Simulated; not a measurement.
Input and command of a calculation (plane waves; scalar-relativistic PAW potentials unless the input names others):

```yaml
crystal:
  lattice:
    - [3.2916321191, 0.0, 0.0]
    - [-1.6458160596, 2.850637035, 0.0]
    - [0.0, 0.0, 12.279745478]
  atoms:
    - { symbol: V, position: [0.6666666667, 0.3333333333, 0.2499938819], spin: 0.86 }
    - { symbol: V, position: [0.3333333333, 0.6666666667, 0.7500061181], spin: 0.86 }
    - { symbol: Se, position: [0.3333333333, 0.6666666667, 0.3794451765] }
    - { symbol: Se, position: [0.6666666667, 0.3333333333, 0.8794563553] }
    - { symbol: Se, position: [0.3333333333, 0.6666666667, 0.1205436447] }
    - { symbol: Se, position: [0.6666666667, 0.3333333333, 0.6205548235] }
basis:
  ecutwfc: 420
  precision: f64
kpoints:
  mp_grid: { grid: [12, 12, 4] }
hamiltonian:
  xc: pbe
  dispersion: d3bj
scf:
  occupations: { method: gaussian, width: 0.1 }
  initial_density: { chi_scale: 0.3 }
  eigensolver: { kind: davidson }
output:
  forces: true
  eigenvalues: true
  stress: true
magnetization:
  spin_polarized: true
```

```bash
dft run input.yaml --threads 1 --pin off --max-ram 2560MiB --backend cpu --events-out ev --progress --plain --runs-dir out
```

Abridged log:
```
Warning: the atoms were moved onto the symmetric positions of the space group found under crystal.symmetry.tolerance 1.0e-5 (fractional; ...
Basis set: ecut = 420 eV, 2321 PW (Γ), exchange–correlation on 48×48×180 points (8 copies of the dense FFT grid, shifted against one another)
Bands: 56, of which v1, the nominal top of the filled ones, is band 45 counted from 1 (44 counted from 0)
Symmetry: 24 space group operations
k-points: 57 of 576
SCF iter   1: F=—  HF=-27718.796031 eV  |F-HF|=—  |Δ(HF+E_count)|=         —  Δρ=1.20e-1 (↑8.21e-2 ↓1.20e-1) dr2=1.36e2  dr2_m=5.45e-1  M=0.391 μB ∫|m|=0.525 μB  β_m=0.30  ethr=1.00e-1  ⟨swp⟩=5.5  Hψ=16714  notcnv=0
Mixer restart at iter 1: flushing history
spin=Collinear: Kerker preconditioning applied to the charge; magnetization (m = ρ↑ − ρ↓) channel mixes plain (no charge-response kernel on spin).
SCF iter   2: F=—  HF=-27717.978416 eV  |F-HF|=—  |Δ(HF+E_count)|=   8.18e-1  Δρ=7.01e-2 (↑5.13e-2 ↓7.01e-2) dr2=6.72e1  dr2_m=1.97e-1  M=0.515 μB ∫|m|=0.635 μB  β_m=0.51  ethr=1.00e-1  ⟨swp⟩=2.2  Hψ=12799  notcnv=0
SCF iter   3: F=—  HF=-27708.943380 eV  |F-HF|=—  |Δ(HF+E_count)|=    9.04e0  Δρ=2.31e-2 (↑2.27e-2 ↓2.31e-2) dr2=9.64e0  dr2_m=1.92e-2  M=1.017 μB ∫|m|=1.113 μB  β_m=0.63  ethr=7.47e-2  ⟨swp⟩=3.4  Hψ=14458  notcnv=0  defer=21
SCF iter   4: F=—  HF=-27707.565787 eV  |F-HF|=—  |Δ(HF+E_count)|=    1.38e0  Δρ=2.17e-2 (↑1.26e-2 ↓2.17e-2) dr2=1.73e0  dr2_m=4.32e-2  M=1.390 μB ∫|m|=1.590 μB  β_m=0.81  ethr=1.07e-2  ⟨swp⟩=4.1  Hψ=15343  notcnv=0  defer=66
SCF iter   5: F=—  HF=-27707.998362 eV  |F-HF|=—  |Δ(HF+E_count)|=   4.33e-1  Δρ=7.72e-3 (↑7.72e-3 ↓4.56e-3) dr2=1.92e-1  dr2_m=2.45e-2  M=1.621 μB ∫|m|=1.979 μB  β_m=0.88  ethr=1.93e-3  ⟨swp⟩=4.2  Hψ=17640  notcnv=0  defer=5
SCF iter   6: F=—  HF=-27707.994997 eV  |F-HF|=—  |Δ(HF+E_count)|=   3.36e-3  Δρ=6.41e-3 (↑6.41e-3 ↓3.19e-3) dr2=1.54e-1  dr2_m=3.38e-3  M=1.707 μB ∫|m|=2.162 μB  β_m=0.88  ethr=2.13e-4  ⟨swp⟩=3.0  Hψ=16709  notcnv=0
SCF iter   7: F=—  HF=-27707.993321 eV  |F-HF|=—  |Δ(HF+E_count)|=   1.68e-3  Δρ=2.35e-3 (↑2.35e-3 ↓1.51e-3) dr2=3.91e-3  dr2_m=3.05e-3  M=1.729 μB ∫|m|=2.205 μB  β_m=0.80  ethr=4.45e-6  ⟨swp⟩=3.0  Hψ=28833  notcnv=0
SCF iter   8: F=—  HF=-27707.994718 eV  |F-HF|=—  |Δ(HF+E_count)|=   1.40e-3  Δρ=7.79e-4 (↑7.79e-4 ↓6.57e-4) dr2=2.16e-3  dr2_m=2.56e-4  M=1.726 μB ∫|m|=2.195 μB  β_m=0.90  ethr=4.35e-6  ⟨swp⟩=3.3  Hψ=16687  notcnv=0
SCF iter   9: F=—  HF=-27707.995706 eV  |F-HF|=—  |Δ(HF+E_count)|=   9.88e-4  Δρ=3.20e-4 (↑2.80e-4 ↓3.20e-4) dr2=7.46e-4  dr2_m=2.60e-6  M=1.726 μB ∫|m|=2.196 μB  β_m=0.95  ethr=2.40e-6  ⟨swp⟩=3.2  Hψ=13574  notcnv=0
SCF iter  10: F=—  HF=-27707.995815 eV  |F-HF|=—  |Δ(HF+E_count)|=   1.09e-4  Δρ=1.08e-4 (↑1.08e-4 ↓5.50e-5) dr2=6.29e-5  dr2_m=9.57e-7  M=1.726 μB ∫|m|=2.193 μB  β_m=0.98  ethr=8.29e-7  ⟨swp⟩=3.6  Hψ=13108  notcnv=0
SCF iter  11: F=—  HF=-27707.995825 eV  |F-HF|=—  |Δ(HF+E_count)|=   9.73e-6  Δρ=6.82e-5 (↑6.82e-5 ↓3.74e-5) dr2=2.21e-5  dr2_m=2.71e-7  M=1.725 μB ∫|m|=2.192 μB  β_m=0.98  ethr=6.99e-8  ⟨swp⟩=3.0  Hψ=12061  notcnv=0
SCF iter  12: F=—  HF=-27707.995826 eV  |F-HF|=—  |Δ(HF+E_count)|=   1.00e-6  Δρ=7.05e-6 (↑5.07e-6 ↓7.05e-6) dr2=1.50e-7  dr2_m=6.16e-9  M=1.725 μB ∫|m|=2.191 μB  β_m=0.97  ethr=2.45e-8  ⟨swp⟩=3.5  Hψ=12684  notcnv=0
SCF iter  13: F=—  HF=-27707.995826 eV  |F-HF|=—  |Δ(HF+E_count)|=   3.14e-7  Δρ=2.99e-6 (↑2.99e-6 ↓2.33e-6) dr2=6.50e-8  dr2_m=2.95e-10  M=1.725 μB ∫|m|=2.191 μB  β_m=0.99  ethr=1.67e-10  ⟨swp⟩=4.3  Hψ=19741  notcnv=0
SCF iter  14: F=-27707.995826 eV  HF=-27707.995826 eV  |F-HF|=1.48e-8  |Δ(HF+E_count)|=   7.98e-9  Δρ=1.28e-6 (↑1.28e-6 ↓1.24e-6) dr2=1.06e-8  dr2_m=1.07e-11  M=1.725 μB ∫|m|=2.191 μB  ethr=7.22e-11  ⟨swp⟩=3.0  Hψ=12868  notcnv=0
SCF 1 converged in 14 iterations: F = -27707.995826 eV  dr2 = 1.06e-8
  Residual-converged pass: ⟨swp⟩=2.1  Hψ=10876  notcnv=0  max |occ|·‖R‖ = 6.6e-6 eV (tolerance 6.7e-6 eV) dr2=1.10e-8  dr2_m=1.03e-11  dr2_onsite=1.00e-8  max |Δocc| = 2.6e-9
SCF converged after 14 iterations
Magnetization: 1.7253 μB (45.8626 up, 44.1374 down)
Absolute magnetization: 2.1803 μB (∫|ρ↑−ρ↓|, with the PAW one-centre terms)
Spin contamination: 0.0564 ħ² per cell (⟨S²⟩ above its minimum at these occupations)
Per-site moments (μB) at R_I (Å): [(0.77913954, 1.02201098), (0.77913954, 1.02201098), (-0.04070056, 1.02201098), (-0.04070056, 1.02201098), (-0.04070056, 1.02201098), (-0.04070056, 1.02201098)]
Free energy (F): -27707.995826 eV
Harris-Foulkes:  -27707.995826 eV  (|F-HF|=1.48e-8)
Internal energy: -27707.985895 eV  (E = F + TS)
E sigma→0 (E₀):  -27707.990861 eV
Entropy (-TS):   -0.009931 eV (-1.655 meV/atom)
Fermi energy:    11.190547 eV
  E_disp       = -2.742825  (pairwise vdW)
--- Forces (eV/Å), atoms counted from 1 ---
  atom   1  V      0.00000000     0.00000000     0.00000000
  atom   2  V      0.00000000     0.00000000     0.00000000
  atom   3  Se     0.00000000     0.00000000     0.00011832
  atom   4  Se     0.00000000     0.00000000     0.00011832
  atom   5  Se     0.00000000     0.00000000    -0.00011832
  atom   6  Se     0.00000000     0.00000000    -0.00011832
--- Stress (GPa, compression-positive) ---
       -0.000393       0.000000       0.000000
        0.000000      -0.000393       0.000000
        0.000000       0.000000       0.000494
  P = ⅓ Tr σ = -0.0001 GPa (-0.001 kbar)
```

Apart from outputs, empty bands and the relaxation, which only the reference makes, the input differs from a reference run on usual settings in scf.initial_density.chi_scale: not typed → 0.3; scf.eigensolver.kind: not typed → "davidson"; basis.precision: not typed → "f64". The reference, at the same geometry, ended its own course with pressure 0.00 GPa, largest force 0.000 eV/Å, no gap on the mesh. This run converged in 14 SCF iterations with an energy at zero smearing within 0.01 meV/atom of the reference's, pressure 0.00 GPa, largest force 0.000 eV/Å, no gap on the mesh.

Moments start parallel, and another magnetic order may lie lower. No Hubbard U is used, which oxides and halides of open 3d shells often need for their gap.

It took 60 s on 1 thread of AMD EPYC 7R43 64-Core Processor (Zen 3) (shared host), peak memory 0.75 GiB.